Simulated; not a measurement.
input.yaml

```yaml
crystal:
  lattice:
    - [-3.2791418233, 3.2791418233, 2.6667282374]
    - [3.2791418233, -3.2791418233, 2.6667282374]
    - [3.2791418233, 3.2791418233, -2.6667282374]
  atoms:
    - { symbol: Zr, position: [0.1532625629, 0.6532625629, 0.8065251259] }
    - { symbol: Zr, position: [0.6532625629, 0.8467374371, 0.5] }
    - { symbol: Zr, position: [0.8467374371, 0.3467374371, 0.1934748741] }
    - { symbol: Zr, position: [0.3467374371, 0.1532625629, 0.5] }
    - { symbol: Ga, position: [0.75, 0.75, 0.0] }
    - { symbol: Ga, position: [0.25, 0.25, 0.0] }
basis:
  ecutwfc: 420
kpoints:
  mp_grid: { grid: [8, 8, 8] }
hamiltonian:
  xc: pbesol
scf:
  occupations: { method: gaussian, width: 0.1 }
output:
  forces: true
  stress: true
  eigenvalues: true
relax:
  adjacent_minimum: "off"
  f_tol: 0.01
  max_steps: 30
  cell: { stress_tol: 0.1, fix: [volume] }
```

Command:
```bash
dft run input.yaml --threads 1 --pin off --max-ram 2560MiB --backend cpu --events-out ev --progress --plain --runs-dir out
```

Computed with an electronic-structure code, DFT PBEsol, scalar-relativistic, plane waves, PAW.

Part of what the program printed, abridged (iterations and final results):

```
SCF iter   1: F=—  HF=-24003.973097 eV  |F-HF|=—  |Δ(HF+E_count)|=         —  Δρ=4.16e-3  dr2=1.10e-2  ethr=1.77e-3  ⟨swp⟩=5.3  Hψ=10345  notcnv=0
SCF iter   2: F=—  HF=-24003.971169 eV  |F-HF|=—  |Δ(HF+E_count)|=   1.93e-3  Δρ=2.19e-3  dr2=3.65e-3  ethr=1.49e-5  ⟨swp⟩=2.0  Hψ=4618  notcnv=0
SCF iter   3: F=—  HF=-24003.971045 eV  |F-HF|=—  |Δ(HF+E_count)|=   1.24e-4  Δρ=8.81e-4  dr2=6.59e-4  ethr=4.93e-6  ⟨swp⟩=2.0  Hψ=3390  notcnv=0
SCF iter   4: F=—  HF=-24003.970695 eV  |F-HF|=—  |Δ(HF+E_count)|=   3.50e-4  Δρ=2.05e-4  dr2=4.24e-5  ethr=8.90e-7  ⟨swp⟩=2.0  Hψ=3715  notcnv=0
SCF iter   5: F=—  HF=-24003.970680 eV  |F-HF|=—  |Δ(HF+E_count)|=   1.45e-5  Δρ=4.03e-5  dr2=1.01e-6  ethr=5.73e-8  ⟨swp⟩=2.1  Hψ=3368  notcnv=0
SCF iter   6: F=—  HF=-24003.970681 eV  |F-HF|=—  |Δ(HF+E_count)|=   2.18e-7  Δρ=1.17e-5  dr2=1.33e-7  ethr=1.35e-10  ⟨swp⟩=7.8  Hψ=11149  notcnv=0
SCF iter   7: F=-24003.970681 eV  HF=-24003.970681 eV  |F-HF|=3.75e-10  |Δ(HF+E_count)|=  1.13e-10  Δρ=1.44e-6  dr2=1.89e-9  ethr=1.35e-10  ⟨swp⟩=4.2  Hψ=7831  notcnv=0
SCF 1 converged in 7 iterations: F = -24003.970681 eV  dr2 = 1.89e-9
relax step   1: F+E_penalty+E_count = -24003.97068070 eV  Δ(F+E_penalty+E_count) = +0.000e0 eV  max|allowed force component| = 3.586e-2 eV/Å  Δτ_max = 0.0000 Å  P = +3.760 GPa  Ω = 114.699 Å³  fix = [volume]  reactions: volume +3.760 GPa (7 SCF iters, dr2 threshold 1.00e-7 eV, accepted)
Initial density: handed on by an earlier stage of this run
Initial wavefunctions: those handed on with the density
SCF iter   1: F=—  HF=-24003.970344 eV  |F-HF|=—  |Δ(HF+E_count)|=         —  Δρ=1.12e-3  dr2=4.31e-3  ethr=5.84e-6  ⟨swp⟩=2.0  Hψ=10086  notcnv=0
SCF iter   2: F=—  HF=-24003.969668 eV  |F-HF|=—  |Δ(HF+E_count)|=   6.76e-4  Δρ=6.65e-4  dr2=1.58e-3  ethr=5.83e-6  ⟨swp⟩=1.0  Hψ=2655  notcnv=0
SCF iter   3: F=—  HF=-24003.969281 eV  |F-HF|=—  |Δ(HF+E_count)|=   3.88e-4  Δρ=1.67e-4  dr2=2.46e-5  ethr=2.14e-6  ⟨swp⟩=2.0  Hψ=3231  notcnv=0
SCF iter   4: F=—  HF=-24003.969262 eV  |F-HF|=—  |Δ(HF+E_count)|=   1.86e-5  Δρ=5.48e-5  dr2=3.15e-6  ethr=3.33e-8  ⟨swp⟩=2.0  Hψ=3873  notcnv=0
SCF iter   5: F=—  HF=-24003.969261 eV  |F-HF|=—  |Δ(HF+E_count)|=   1.34e-6  Δρ=1.12e-5  dr2=1.89e-7  ethr=4.26e-9  ⟨swp⟩=2.0  Hψ=3944  notcnv=0
SCF iter   6: F=-24003.969261 eV  HF=-24003.969261 eV  |F-HF|=3.90e-9  |Δ(HF+E_count)|=   2.71e-8  Δρ=2.69e-6  dr2=8.96e-9  ethr=1.09e-10  ⟨swp⟩=4.8  Hψ=8688  notcnv=0
SCF 2 converged in 6 iterations: F = -24003.969261 eV  dr2 = 8.96e-9
relax step   2: F+E_penalty+E_count = -24003.96926061 eV  Δ(F+E_penalty+E_count) = +1.420e-3 eV  max|allowed force component| = 7.845e-2 eV/Å  Δτ_max = 0.0126 Å  P = +3.626 GPa  Ω = 114.699 Å³  energy of the carried Pulay correction = +1.763e-15 eV  fix = [volume]  (6 SCF iters, dr2 threshold 8.04e-8 eV, rejected (line search))
SCF iter   1: F=—  HF=-24003.971727 eV  |F-HF|=—  |Δ(HF+E_count)|=         —  Δρ=7.89e-4  dr2=2.22e-3  ethr=3.06e-6  ⟨swp⟩=2.0  Hψ=9720  notcnv=0
SCF iter   2: F=—  HF=-24003.971381 eV  |F-HF|=—  |Δ(HF+E_count)|=   3.46e-4  Δρ=4.75e-4  dr2=8.31e-4  ethr=3.00e-6  ⟨swp⟩=1.0  Hψ=2655  notcnv=0
SCF iter   3: F=—  HF=-24003.971177 eV  |F-HF|=—  |Δ(HF+E_count)|=   2.04e-4  Δρ=1.19e-4  dr2=1.18e-5  ethr=1.12e-6  ⟨swp⟩=2.0  Hψ=3231  notcnv=0
SCF iter   4: F=—  HF=-24003.971162 eV  |F-HF|=—  |Δ(HF+E_count)|=   1.45e-5  Δρ=3.87e-5  dr2=1.54e-6  ethr=1.60e-8  ⟨swp⟩=2.1  Hψ=3881  notcnv=0
SCF iter   5: F=—  HF=-24003.971162 eV  |F-HF|=—  |Δ(HF+E_count)|=   1.84e-7  Δρ=8.58e-6  dr2=1.11e-7  ethr=2.08e-9  ⟨swp⟩=2.0  Hψ=3909  notcnv=0
SCF iter   6: F=—  HF=-24003.971162 eV  |F-HF|=—  |Δ(HF+E_count)|=   1.79e-8  Δρ=1.97e-6  dr2=4.77e-9  ethr=1.49e-10  ⟨swp⟩=2.0  Hψ=3248  notcnv=0
SCF iter   7: F=-24003.971162 eV  HF=-24003.971162 eV  |F-HF|=7.28e-12  |Δ(HF+E_count)|=   1.24e-9  Δρ=3.67e-7  dr2=1.09e-10  ethr=1.00e-12  ⟨swp⟩=2.9  Hψ=10380  notcnv=0
the search or the solves at the SCF's close seem to have found levels that the self-consistency loop had missed (the run counts 1). By its estimate they hold under 1e-12 electrons; where the run keeps them, the occupations were computed again with them
SCF 3 converged in 7 iterations: F = -24003.971162 eV  dr2 = 1.09e-10
relax step   3: F+E_penalty+E_count = -24003.97116247 eV  Δ(F+E_penalty+E_count) = -4.818e-4 eV  max|allowed force component| = 5.333e-4 eV/Å  Δτ_max = 0.0039 Å  P = +3.713 GPa  Ω = 114.699 Å³  energy of the carried Pulay correction = +1.924e-17 eV  fix = [volume]  reactions: volume +3.713 GPa (7 SCF iters, accepted)
Initial wavefunctions: pseudopotential atomic-orbital guess (no wavefunctions were taken with the density)
SCF iter   1: F=—  HF=-24003.971169 eV  |F-HF|=—  |Δ(HF+E_count)|=         —  Δρ=3.32e-6  dr2=4.54e-10  ethr=1.12e-8  ⟨swp⟩=3.1  Hψ=17948  notcnv=0
SCF iter   2: F=—  HF=-24003.971165 eV  |F-HF|=—  |Δ(HF+E_count)|=   4.04e-6  Δρ=1.71e-6  dr2=1.64e-10  ethr=1.00e-12  ⟨swp⟩=5.0  Hψ=13293  notcnv=0
SCF iter   3: F=-24003.971165 eV  HF=-24003.971165 eV  |F-HF|=5.09e-11  |Δ(HF+E_count)|=  8.40e-10  Δρ=2.06e-7  dr2=9.85e-12  ethr=1.00e-12  ⟨swp⟩=2.5  Hψ=8081  notcnv=0
SCF 4 converged in 3 iterations: F = -24003.971165 eV  dr2 = 9.85e-12
SCF converged after 3 iterations
Free energy (F): -24003.971165 eV
Harris-Foulkes:  -24003.971165 eV  (|F-HF|=5.09e-11)
Internal energy: -24003.950155 eV  (E = F + TS)
E sigma→0 (E₀):  -24003.960660 eV
Entropy (-TS):   -0.021010 eV (-3.502 meV/atom)
Fermi energy:    14.050488 eV
--- Per-component energies (eV) ---
  E_band       = -295.655758
  E_kinetic    = 1573.717097
  E_local      = -5926.872318  (includes V_loc(G=0)·N_el)
  E_nonlocal   = 1171.061340
  E_hartree    = 2453.407534
  E_xc         = -786.074728
  E_vxc        = -886.812993  (∫ρ·V_xc dr)
  E_paw        = -15490.592144  (= ΣΔE_a)
  E_vpaw       = -1133.563904  (= ΣTr[D̂ρ^β])
  E_aug_tail   = -0.000158  (compensation charges beyond the density's cutoff)
  E_ewald      = -7000.985615
  E_core_change = 2.388837  (= ΣΔE_core)
  E_smearing   = -0.021010  (= −TS)
--- Forces (eV/Å), atoms counted from 1 ---
  atom   1  Zr    -0.00053454    -0.00053454     0.00000000
  atom   2  Zr     0.00053454    -0.00053454     0.00000000
  atom   3  Zr     0.00053454     0.00053454     0.00000000
  atom   4  Zr    -0.00053454     0.00053454     0.00000000
  atom   5  Ga     0.00000000     0.00000000     0.00000000
  atom   6  Ga     0.00000000     0.00000000     0.00000000
--- Stress (GPa, compression-positive) ---
        3.710221       0.000000       0.000000
        0.000000       3.710221       0.000000
        0.000000       0.000000       3.719168
  P = ⅓ Tr σ = 3.7132 GPa (37.132 kbar)
--- Band table (eV; the first three rows and the last of 59) ---
  k-point 0: bands = ["-34.0527", "-33.9625", "-33.8685", "-33.8685", "-12.5070", "-12.4785", "-12.1901", "-12.1901", "-12.1271", "-12.1271", "-12.0903", "-12.0281", "-11.9804", "-11.6913", "-11.6127", "-11.6127", "-0.0675", "0.0906", "0.0906", "0.2560", "0.2793", "0.2805", "0.3015", "0.3348", "0.3348", "0.4331", "5.4965", "9.5218", "11.8242", "12.1016", "12.3407", "12.3407", "13.0413", "13.1904", "13.1904", "13.5213", "13.5213", "13.7519", "15.7136", "15.7454", "16.3635", "16.4291", "16.4291", "17.6930", "17.6930"]
  k-point 1: bands = ["-34.0486", "-33.9621", "-33.8732", "-33.8685", "-12.4948", "-12.4880", "-12.1957", "-12.1890", "-12.1700", "-12.1278", "-12.0192", "-12.0154", "-11.9900", "-11.6966", "-11.6388", "-11.6132", "-0.0672", "0.0890", "0.0939", "0.2560", "0.2780", "0.2800", "0.2996", "0.3347", "0.3360", "0.4344", "5.6038", "9.5884", "11.3532", "11.8362", "12.6235", "12.7069", "13.0009", "13.0291", "13.1680", "13.4383", "13.6097", "13.7790", "15.7240", "15.8492", "16.2851", "16.2864", "16.2897", "17.6605", "17.9566"]
  k-point 2: bands = ["-34.0380", "-33.9599", "-33.8862", "-33.8685", "-12.5076", "-12.4524", "-12.2640", "-12.1806", "-12.1407", "-12.1296", "-12.0312", "-11.9851", "-11.9281", "-11.7132", "-11.6990", "-11.6145", "-0.0663", "0.0850", "0.1023", "0.2558", "0.2717", "0.2815", "0.2954", "0.3344", "0.3384", "0.4377", "5.8896", "9.7656", "10.7076", "11.5384", "12.3815", "12.9376", "13.0330", "13.1310", "13.2100", "13.3756", "13.7394", "13.8028", "15.7207", "15.9518", "16.0277", "16.1295", "16.3522", "17.6703", "18.1854"]
  k-point 58: bands = ["-33.9770", "-33.9489", "-33.9139", "-33.9139", "-12.5282", "-12.4583", "-12.2640", "-12.2205", "-12.1110", "-12.1110", "-11.9788", "-11.8911", "-11.7969", "-11.7969", "-11.7545", "-11.7545", "-0.0623", "0.1045", "0.1045", "0.2404", "0.2588", "0.2794", "0.2888", "0.3395", "0.3395", "0.4501", "7.0446", "10.1093", "10.7578", "10.8077", "10.8077", "12.9082", "12.9470", "12.9470", "13.5785", "13.6589", "14.2852", "14.5339", "14.9526", "14.9526", "15.7865", "16.0017", "16.2525", "16.2525", "18.1964"]
--- Relaxed structure (3 steps of the walk, 2 accepted, 1 SCFs on fresh bases) ---
  F+E_penalty+E_count = -24003.97116492 eV   max|allowed force component| = 5.345e-4 eV/Å   (the final SCF, on the basis selected at the relaxed cell)
  cell:  # Å, volume = 114.6989 Å³
    - [-3.27729582, 3.27729582, 2.66973324]
    - [3.27729582, -3.27729582, 2.66973324]
    - [3.27729582, 3.27729582, -2.66973324]
  atoms:
    - { symbol: Zr, position: [0.15284085, 0.65284085, 0.80568171] }
    - { symbol: Zr, position: [0.65284085, 0.84715914, 0.49999999] }
    - { symbol: Zr, position: [0.84715914, 0.34715914, 0.19431828] }
    - { symbol: Zr, position: [0.34715914, 0.15284085, 0.5] }
    - { symbol: Ga, position: [0.75, 0.75, 0.0] }
    - { symbol: Ga, position: [0.25, 0.25, 0.0] }
```

The relaxation met its thresholds.

It took 76 s on 1 thread of Arm Neoverse V1, with other jobs on the host, peak memory 0.53 GiB.